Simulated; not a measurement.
## YSi2Ru2: do energies and stresses tell the same story?

Theory: DFT r2SCAN, scalar-relativistic, plane waves, PAW.

Plane waves to 500 eV, a k mesh through Γ of 12×12×12 on the computed 5-atom cell and Gaussian smearing (0.10 eV); no spin polarisation.

Relaxed cell: I4/mmm, a = 4.166 Å, b = 4.166 Å, c = 9.536 Å, α = 90.00°, β = 90.00°, γ = 90.00°, 5 atoms in the primitive cell. Whether it is the stable form of this composition wasn't checked.

Energies at zero smearing and pressures from the stress tensor, at volumes with shape and atoms relaxed:
| V (Å³/atom) | E − E(first) (meV/atom) | P (GPa) |
| --- | --- | --- |
| 14.564 | 0.00 | 27.54 |
| 15.060 | -71.47 | 18.80 |
| 15.557 | -117.99 | 11.41 |
| 16.053 | -143.43 | 5.19 |
| 16.550 | -151.21 | -0.02 |
| 17.046 | -144.28 | -4.33 |
| 17.543 | -125.26 | -7.84 |
| 18.205 | -85.03 | -11.44 |

Task: Check P = −dE/dV between neighbouring volumes, and get the bulk modulus from the pressures alone.

Result: With 1 eV/Å³ = 160.2 GPa:
```csv
middle V (Å³/atom),−ΔE/ΔV (GPa),mean P (GPa)
14.812,23.065,23.166
15.308,15.010,15.104
15.805,8.211,8.303
16.301,2.509,2.588
16.798,-2.235,-2.173
17.294,-6.139,-6.085
17.874,-9.735,-9.642
```

The two differ by 0.10 GPa at most. The mean of two end pressures misses the average over a step by about ΔV² P″/12, up to 0.12 GPa here; with that taken off 0.02 GPa remains. Around V = 16.550 Å³/atom, the two neighbours give B = −V ΔP/ΔV = 16.550 × 9.52 / 0.993 = 158.7 GPa, against B0 = 156.1 GPa from the Birch–Murnaghan fit of the energies.

Wall times with 5 atoms in the input, where recorded: r2SCAN fixed-volume relaxation (7 runs), 3.3 to 4.8 min each; r2SCAN single point, 3.7 min; r2SCAN cell relaxation, 3.8 min. They ran on one thread of Arm Neoverse V1. Launch command: `dft run input.yaml --threads 1 --pin off --max-ram 2560MiB --backend cpu --events-out ev --progress --plain --runs-dir out`. The times give a sense of scale, and aren't a controlled comparison. The hosts were shared, so the times are rough. The program was a development build.
